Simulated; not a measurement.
This was printed by a script on the program through its Python package, for an all-electron LAPW single point of ThSb, space group Fm-3m. What did the script look like? Use: PBEsol, LAPW, the default cutoff (209 eV here), 7×7×7 k-points, cold smearing of 0.05 eV.

```xyz
2
Lattice="0.0000 3.1590 3.1590 3.1590 0.0000 3.1590 3.1590 3.1590 0.0000" Properties=species:S:1:pos:R:3 pbc="T T T"
Th    0.0000    0.0000    0.0000
Sb    3.1590    3.1590    3.1590
```

`python lapw_thsb.py` gives:
```text
  iteration   1  Harris-Foulkes -895418.95262 eV  residual 2.26e-01
  iteration   2  Harris-Foulkes -895418.94005 eV  residual 2.22e-01
  iteration   3  Harris-Foulkes -895418.90576 eV  residual 7.76e-02
  iteration   4  Harris-Foulkes -895418.89535 eV  residual 5.69e-03
  iteration   5  Harris-Foulkes -895418.89620 eV  residual 6.20e-04
  iteration   6  Harris-Foulkes -895418.89542 eV  residual 1.43e-04
  iteration   7  Harris-Foulkes -895418.89543 eV  residual 9.39e-06
  iteration   8  Harris-Foulkes -895418.89541 eV  residual 3.85e-07
  iteration   9  Harris-Foulkes -895418.89541 eV  residual 2.98e-08
F = E - TS              -895418.89541 eV
E                       -895418.89458 eV
Harris-Foulkes          -895418.89541 eV
Fermi level                  16.88973 eV
pressure by term (GPa)
  full_potential                     -0.906
  scf_correction                     -0.002
  total                              -0.907
estimated basis error 0.123 meV/atom, target 0.250
  Sb muffin-tin radius 1.600 A, core shells 6
  Th muffin-tin radius 1.559 A, core shells 10
```

One script that gives this output:

`lapw_thsb.py`
```python
import warnings

import dft as az
import numpy as np

warnings.simplefilter("ignore", az.DeckWarning)

cell = (
    az.Lattice.fcc(6.318)
    .space_group(225)
    .atom("Th", (0.0, 0.0, 0.0))
    .atom("Sb", (0.5, 0.0, 0.0))
    .primitive()
)

calculation = (
    cell.calculation()
    .functional(az.Functional.PBESOL)
    .kpoints(7, 7, 7)
    .occupations(az.OccupationsMethod.COLD, width=0.05)
    .pseudopotentials("all_electron", lapw=True)
    .stress()
)
def show(event):
    row = event["data"]
    if event["event"] == "scf_iter" and row.get("harris_foulkes_ev") is not None:
        print(f"  iteration {row['iter']:3d}  Harris-Foulkes {row['harris_foulkes_ev']:.5f} eV  residual {row['dr2_ev']:.2e}")


res = calculation.session().plan().execute(on_event=show)
summary = res.report

print("%-22s %14.5f eV" % ("F = E - TS", summary["free_energy_ev"]))
print("%-22s %14.5f eV" % ("E", summary["internal_energy_ev"]))
print("%-22s %14.5f eV" % ("Harris-Foulkes", summary["harris_foulkes_ev"]))
print("%-22s %14.5f eV" % ("Fermi level", summary["fermi_energy_ev"]))

print("pressure by term (GPa)")
for term, tensor in summary["stress_terms_gpa"].items():
    if np.any(tensor):
        print(f"  {term:28s} {np.trace(np.array(tensor)) / 3:12.3f}")
print(f"  {'total':28s} {np.trace(np.array(summary['stress_gpa'])) / 3:12.3f}")

errors = summary["lapw_basis_errors"]
print(f"estimated basis error {1000 * errors['total_ev_per_atom']:.3f} meV/atom, target {1000 * errors['basis_error_target_ev_per_atom']:.3f}")
for sphere in errors["spheres"]:
    print(f"  {sphere['species']:2s} muffin-tin radius {sphere['muffin_tin_radius_ang']:.3f} A, core shells {sphere['core_shells']}")
```

What to keep in mind:
- All-electron totals depend on functional, relativistic treatment and basis; only differences at equal settings carry meaning.
- For a metal this k-point mesh is coarse: on a finer one energies can move by several to tens of meV an atom and pressures by half a GPa or more, differences at one mesh by less.
- The zero of the levels is a convention of the potentials, so an absolute Fermi energy is no work function.
- Pressure is positive in compression.
- Spin-orbit coupling, which matters for elements this heavy, is left out.
- The starting cell is as deposited in a crystallographic database; the results hold for this polymorph, which needn't be the stable one.
- Hardware and time: 7.2 s on 1 thread of AMD EPYC 7R43 64-Core Processor (Zen 3), with other jobs on the host, peak memory 0.42 GiB.

(Lines on the test bed's own set-up are left out of the output.)
